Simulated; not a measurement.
# TePb (Fm-3m): settings compared, part 2 of 2

Earlier steps stand in the parts before.

### 3 Single point, PBE, collinear spin, ferromagnetic start, 31.71 Å³/atom (volume scaled by 0.94)

Contents of input.yaml:

```yaml
crystal:
  lattice:
    - [0.0, 3.1650427173, 3.1650427173]
    - [3.1650427173, 0.0, 3.1650427173]
    - [3.1650427173, 3.1650427173, 0.0]
  atoms:
    - { symbol: Pb, position: [0.0, 0.0, 0.0], spin: 1.0 }
    - { symbol: Te, position: [0.5, 0.5, 0.5] }
kpoints:
  mp_grid: { grid: [7, 7, 7] }
scf:
  occupations: { method: gaussian, width: 0.025 }
hamiltonian:
  xc: pbe
  pseudopotentials:
    kind: all_electron
    lapw: { basis_error: 0.002 }
    relativity: none
magnetization:
  spin_polarized: true
  initial_magnetization: 1.0
  spin_locking: { lock_magnetization: hard }
output:
  forces: true
  stress: true
  eigenvalues: true
```

Potentials or basis: all-electron LAPW, non-relativistic.

Run with:

```bash
$ dft run input.yaml --threads 1 --pin off --max-ram 2560MiB --backend cpu --events-out ev --progress --plain --runs-dir out
```

It took 7.6 s on 1 thread of Intel Xeon 6975P-C (Granite Rapids), shared host; peak memory 0.38 GiB.

It converged, with:

| Item | Value |
| --- | --- |
| Free energy | -711352.6080 eV |
| Pressure | 6.2 GPa |
| Absolute moment | 1.00 μB per cell |
| Site moments | Pb +0.43; Te +0.29 μB |

Caveat: this odd mesh misses L, where the gap lies, so gap, dielectric constants and Born charges aren't listed; relativity is left out, which matters for the heavier elements; the total moment is fixed, so each spin has its own Fermi level.

### 4 Single point, PBE, collinear spin, ferromagnetic start, 32.38 Å³/atom (volume scaled by 0.96)

Edit input.yaml of step 3 so:

```diff
@@ -2,5 +2,5 @@
   lattice:
-    - [0.0, 3.1650427173, 3.1650427173]
-    - [3.1650427173, 0.0, 3.1650427173]
-    - [3.1650427173, 3.1650427173, 0.0]
+    - [0.0, 3.1873324849, 3.1873324849]
+    - [3.1873324849, 0.0, 3.1873324849]
+    - [3.1873324849, 3.1873324849, 0.0]
   atoms:
```

Run with:

```bash
$ dft run input.yaml --threads 1 --pin off --max-ram 2560MiB --backend cpu --events-out ev --progress --plain --runs-dir out
```

Run time: 9.4 s. Hardware: 1 thread of Intel Xeon 6975P-C (Granite Rapids), shared host; peak memory 0.38 GiB.

The run converged. Its results:

```
Free energy     : -711352.6547 eV
Pressure        : 4.9 GPa
Absolute moment : 1.00 μB per cell
Site moments    : Pb +0.43; Te +0.29 μB
```

Caveat: this odd mesh misses L, where the gap lies, so gap, dielectric constants and Born charges aren't listed; relativity is left out, which matters for the heavier elements; the total moment is fixed, so each spin has its own Fermi level.

### 5 Single point, PBE, collinear spin, ferromagnetic start, 33.05 Å³/atom (volume scaled by 0.98)

Edit input.yaml of step 4 so:

```diff
@@ -2,5 +2,5 @@
   lattice:
-    - [0.0, 3.1873324849, 3.1873324849]
-    - [3.1873324849, 0.0, 3.1873324849]
-    - [3.1873324849, 3.1873324849, 0.0]
+    - [0.0, 3.2093147829, 3.2093147829]
+    - [3.2093147829, 0.0, 3.2093147829]
+    - [3.2093147829, 3.2093147829, 0.0]
   atoms:
```

Run with:

```bash
$ dft run input.yaml --threads 1 --pin off --max-ram 2560MiB --backend cpu --events-out ev --progress --plain --runs-dir out
```

Wall time 9.2 s (1 thread of Intel Xeon 6975P-C (Granite Rapids), shared host); peak memory 0.38 GiB.

Results (log left out):

```
Free energy     : -711352.6911 eV
Pressure        : 3.8 GPa
Absolute moment : 1.00 μB per cell
Site moments    : Pb +0.43; Te +0.30 μB
```

Caveat: this odd mesh misses L, where the gap lies, so gap, dielectric constants and Born charges aren't listed; relativity is left out, which matters for the heavier elements; the total moment is fixed, so each spin has its own Fermi level.

### 6 Single point, PBE, collinear spin, ferromagnetic start, 33.73 Å³/atom

Edit input.yaml of step 5 so:

```diff
@@ -2,5 +2,5 @@
   lattice:
-    - [0.0, 3.2093147829, 3.2093147829]
-    - [3.2093147829, 0.0, 3.2093147829]
-    - [3.2093147829, 3.2093147829, 0.0]
+    - [0.0, 3.231, 3.231]
+    - [3.231, 0.0, 3.231]
+    - [3.231, 3.231, 0.0]
   atoms:
```

Potentials or basis: all-electron LAPW, non-relativistic.

Run with:

```bash
$ dft run input.yaml --threads 1 --pin off --max-ram 2560MiB --backend cpu --events-out ev --progress --plain --runs-dir out
```

Run time: 9.8 s. Hardware: 1 thread of Intel Xeon 6975P-C (Granite Rapids), shared host; peak memory 0.38 GiB.

The run converged. Its results:

```yaml
Free_energy: -711352.7181 eV
Pressure: 2.7 GPa
Absolute_moment: 1.00 μB per cell
Site_moments: Pb +0.43; Te +0.30 μB
```

Caveat: this odd mesh misses L, where the gap lies, so gap, dielectric constants and Born charges aren't listed; relativity is left out, which matters for the heavier elements; the total moment is fixed, so each spin has its own Fermi level.

### 7 Single point, PBE, collinear spin, ferromagnetic start, 34.40 Å³/atom (volume scaled by 1.02)

Edit input.yaml of step 6 so:

```diff
@@ -2,5 +2,5 @@
   lattice:
-    - [0.0, 3.231, 3.231]
-    - [3.231, 0.0, 3.231]
-    - [3.231, 3.231, 0.0]
+    - [0.0, 3.2523979746, 3.2523979746]
+    - [3.2523979746, 0.0, 3.2523979746]
+    - [3.2523979746, 3.2523979746, 0.0]
   atoms:
```

Run with:

```bash
$ dft run input.yaml --threads 1 --pin off --max-ram 2560MiB --backend cpu --events-out ev --progress --plain --runs-dir out
```

Wall time 10 s (1 thread of Intel Xeon 6975P-C (Granite Rapids), shared host); peak memory 0.38 GiB.

The run converged. Its results:

| Property | Result |
| --- | --- |
| Free energy | -711352.7365 eV |
| Pressure | 1.7 GPa |
| Absolute moment | 1.00 μB per cell |
| Site moments | Pb +0.43; Te +0.30 μB |

Caveat: this odd mesh misses L, where the gap lies, so gap, dielectric constants and Born charges aren't listed; relativity is left out, which matters for the heavier elements; the total moment is fixed, so each spin has its own Fermi level.

### 8 Single point, PBE, collinear spin, ferromagnetic start, 35.08 Å³/atom (volume scaled by 1.04)

Edit input.yaml of step 7 so:

```diff
@@ -2,5 +2,5 @@
   lattice:
-    - [0.0, 3.2523979746, 3.2523979746]
-    - [3.2523979746, 0.0, 3.2523979746]
-    - [3.2523979746, 3.2523979746, 0.0]
+    - [0.0, 3.2735180337, 3.2735180337]
+    - [3.2735180337, 0.0, 3.2735180337]
+    - [3.2735180337, 3.2735180337, 0.0]
   atoms:
```

Run with:

```bash
$ dft run input.yaml --threads 1 --pin off --max-ram 2560MiB --backend cpu --events-out ev --progress --plain --runs-dir out
```

Wall time 8.4 s (1 thread of Intel Xeon 6975P-C (Granite Rapids), shared host); peak memory 0.38 GiB.

It converged, with:

| Property | Result |
| --- | --- |
| Free energy | -711352.7474 eV |
| Pressure | 0.9 GPa |
| Absolute moment | 1.00 μB per cell |
| Site moments | Pb +0.43; Te +0.31 μB |

Caveat: this odd mesh misses L, where the gap lies, so gap, dielectric constants and Born charges aren't listed; relativity is left out, which matters for the heavier elements; the total moment is fixed, so each spin has its own Fermi level.

### 9 Single point, PBE, collinear spin, ferromagnetic start, 35.75 Å³/atom (volume scaled by 1.06)

Edit input.yaml of step 8 so:

```diff
@@ -2,5 +2,5 @@
   lattice:
-    - [0.0, 3.2735180337, 3.2735180337]
-    - [3.2735180337, 0.0, 3.2735180337]
-    - [3.2735180337, 3.2735180337, 0.0]
+    - [0.0, 3.2943690292, 3.2943690292]
+    - [3.2943690292, 0.0, 3.2943690292]
+    - [3.2943690292, 3.2943690292, 0.0]
   atoms:
```

Potentials or basis: all-electron LAPW, non-relativistic.

Run with:

```bash
$ dft run input.yaml --threads 1 --pin off --max-ram 2560MiB --backend cpu --events-out ev --progress --plain --runs-dir out
```

Wall time 8.4 s (1 thread of Intel Xeon 6975P-C (Granite Rapids), shared host); peak memory 0.37 GiB.

It converged, with:

```yaml
Free_energy: -711352.7514 eV
Pressure: 0.1 GPa
Absolute_moment: 1.00 μB per cell
Site_moments: Pb +0.44; Te +0.31 μB
```

Caveat: this odd mesh misses L, where the gap lies, so gap, dielectric constants and Born charges aren't listed; relativity is left out, which matters for the heavier elements; the total moment is fixed, so each spin has its own Fermi level.

### 10 Equation of state, PBE, collinear spin, ferromagnetic start

No new run: the results of the series are fitted here.

Results:

```yaml
Equilibrium_volume: "35.84 Å³/atom (rough: see the caveat)"
Bulk_modulus: 39 GPa (rough)
```

Energy against volume, from the lowest point:
```csv
volume (Å³/atom),energy (meV/atom)
31.706,71.70
32.380,48.32
33.055,30.11
33.730,16.62
34.404,7.41
35.079,2.00
35.753,0.00
```

Caveat: this odd mesh misses L, where the gap lies, so gap, dielectric constants and Born charges aren't listed; the minimum lies near or beyond the end of the volumes run; relativity is left out, which matters for the heavier elements; the total moment is fixed, so each spin has its own Fermi level. Spin-orbit coupling is left out, which matters for the levels of Pb, Te.

### 11 The reference run

An earlier run on the cell as given: functional PBE; potentials or basis all-electron LAPW, scalar-relativistic; cutoff 179 eV (chosen from the basis error); basis error allowed 0.001 eV/atom; k mesh 7 × 7 × 7; occupations fermi-dirac, width 0.05 eV; no spin polarisation.

* Pressure: 2.1 GPa
* Loewdin charges: Pb +0.19; Te -0.15 e

### 12 Summary

| task | level | potentials or basis | spin | fixed moment (μB) | k mesh | cutoff (eV) | smearing | basis error allowed | pressure (GPa) |
| --- | --- | --- | --- | --- | --- | --- | --- | --- | --- |
| elastic constants | PBE-LDA | all-electron PAW datasets made for the crystal | collinear, ferromagnetic start | - | 5 × 5 × 5 | 260 | fermi-dirac 0.05 eV | - | 7.2 |
| equation of state | PBE | all-electron LAPW, non-relativistic | collinear, ferromagnetic start | 1.0 | 7 × 7 × 7 | - | gaussian 0.025 eV | 0.002 eV/atom | - |
| single point | PBE | all-electron LAPW, scalar-relativistic | off | - | 7 × 7 × 7 | 179 | fermi-dirac 0.05 eV | 0.001 eV/atom | 2.1 |

Alike in all rows: cell as given.

Caveats: a metal's response needs a denser mesh (some runs); the cell is more than 3 GPa from zero pressure, which shifts response properties (some runs); the program listed the state as in doubt (some runs); the datasets are made anew for each crystal, so energies of different cells compare to about 1 meV per atom (some runs); the minimum lies near or beyond the end of the volumes run (some runs); relativity is left out, which matters for the heavier elements (some runs); the total moment is fixed, so each spin has its own Fermi level (some runs).

Compare energies only between runs with the same functional and basis.
